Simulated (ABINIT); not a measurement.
Runs of ABINIT 10.8.3 (patched build) on Ta. The structure is cubic, space group Im-3m (No. 229). Conventional cell: a = 3.303 Å, b = 3.303 Å, c = 3.303 Å, α = 90.00°, β = 90.00°, γ = 90.00°. Around Ta (site symmetry m-3m) lie 8 Ta at 2.86 Å. 

```csv
task,level,potentials or basis,k mesh,cutoff (eV),smearing,bands in the sums,broadening (eV),scissor shift (eV),tensor components,fine-grid cutoff,gap on the mesh (eV),pressure (GPa)
optical spectrum,PBE,PseudoDojo NC SR PBE v0.4.1 standard,"14 × 14 × 14, with 2 shifts",707,fermi-dirac 0.2 eV,12,0.05,0,[11],-,-,(a)
single point,LDA,PseudoDojo NC SR LDA v0.4.1 standard,8 × 8 × 8,707,fermi-dirac 0.05 eV,-,-,-,-,-,none,-12.2
positron lifetime,PBE,JTH PAW PBE v2.0,8 × 8 × 8,435,fermi-dirac 0.1 eV,-,-,-,-,870.764 eV,none,-
optical spectrum,LDA,PseudoDojo NC SR LDA v0.4.1 standard,"14 × 14 × 14, with 2 shifts",707,methfessel-paxton 0.136 eV,12,0.15,0,[11],-,-,-10.5
single point,PBE,PseudoDojo NC SR PBE v0.4.1 standard,8 × 8 × 8,707,fermi-dirac 0.05 eV,-,-,-,-,-,none,0.7
```

Alike in all rows: no spin polarisation; cell as given.

Question: Fill in the values left out.

Answer: (a) 3.5.

Caveats: the intraband (Drude) term is left out (some runs); spectra need much finer meshes, so this one isn't converged (some runs); independent-particle spectra lack excitons (some runs); the PAW basis is incomplete for the positron (some runs).

A k mesh can miss the band edges, and the runs leave out spin-orbit coupling on Ta.

A gap of «none» marks a metal or a gap under the smearing width.

Cost: 5 timed runs behind this needed 5 s to 2.4 min of wall time each (median 6.3 s), on one thread of Arm Neoverse V1 or Arm Neoverse V2. Of these: PBE single point, 5 s; LDA single point, 6.3 s. This isn't a like-for-like benchmark. The hosts were shared with other jobs, which can slow a run.
